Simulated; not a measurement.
# ³³S NMR of the central transition in Lu2MgS4

Cell: a computed structure from the Materials Project (it need not be an observed phase), atoms as given.

```cif
data_Lu2MgS4
_symmetry_space_group_name_H-M 'Fd-3m:1'
_symmetry_Int_Tables_number 227
_cell_length_a 10.9307
_cell_length_b 10.9307
_cell_length_c 10.9307
_cell_angle_alpha 90.000
_cell_angle_beta 90.000
_cell_angle_gamma 90.000
loop_
_atom_site_label
_atom_site_type_symbol
_atom_site_symmetry_multiplicity
_atom_site_Wyckoff_symbol
_atom_site_fract_x
_atom_site_fract_y
_atom_site_fract_z
Mg Mg 8 b 0.0000 0.0000 0.5000
Lu Lu 16 c 0.6250 0.6250 0.1250
S S 32 e 0.3810 0.6190 0.1190
```

One atom of each set is listed; the run and its k-mesh use a cell of 14 atoms with edges of 7.73, 7.73, 7.73 Å.

All values are calculated (DFT, r2SCAN, plane waves and PAW, scalar-relativistic, 500 eV cutoff, Γ-centred 5×5×5 k-points, Fermi–Dirac smearing 0.02 eV), not measured.

³³S has I = 3/2 and Q = -69.40 mb (Pyykkö 2018); at 11.7 T its Larmor frequency is ν₀ = 38.3 MHz. Only the quadrupole interaction is simulated: positions count from each site's isotropic chemical shift, and shift anisotropy, dipolar and J coupling are left out.

(1) Simulate the second-order pattern (static powder, Gaussian broadening 2 kHz) of site S (1 Mg at 2.48 Å, 3 Lu at 2.67 Å).

Results:

(1) The calculation gives C_Q = -4.46 MHz and η = 0.00, so ν_Q = 2.23 MHz and the centre of gravity lies at -340 ppm (-13.0 kHz).

| offset (kHz) | height |
| --- | --- |
| -47.12 | 0 |
| -43.85 | 88 |
| -40.58 | 100 |
| -37.30 | 63 |
| -34.03 | 51 |
| -30.76 | 45 |
| -27.48 | 41 |
| -24.21 | 38 |
| -20.94 | 36 |
| -17.66 | 35 |
| -14.39 | 34 |
| -11.12 | 34 |
| -7.84 | 33 |
| -4.57 | 33 |
| -1.30 | 32 |
| 1.97 | 26 |
| 5.25 | 27 |
| 8.52 | 29 |
| 11.79 | 32 |
| 15.07 | 36 |
| 18.34 | 45 |
| 21.61 | 71 |
| 24.89 | 62 |
| 28.16 | 0 |

An axis of threefold or higher order runs through S, so V_zz lies along it and η is zero.

Without spin–orbit coupling the gradients at and beside Lu can be off by some per cent, at some sites by more.

The run behind this (14 atoms in its input) needed 84 s of wall time on one thread of Arm Neoverse V1. Command: `dft run input.yaml --threads 1 --pin off --max-ram 2560MiB --backend cpu --events-out ev --progress --plain --runs-dir out`. The host was shared, so the time is rough. The program was a development build.
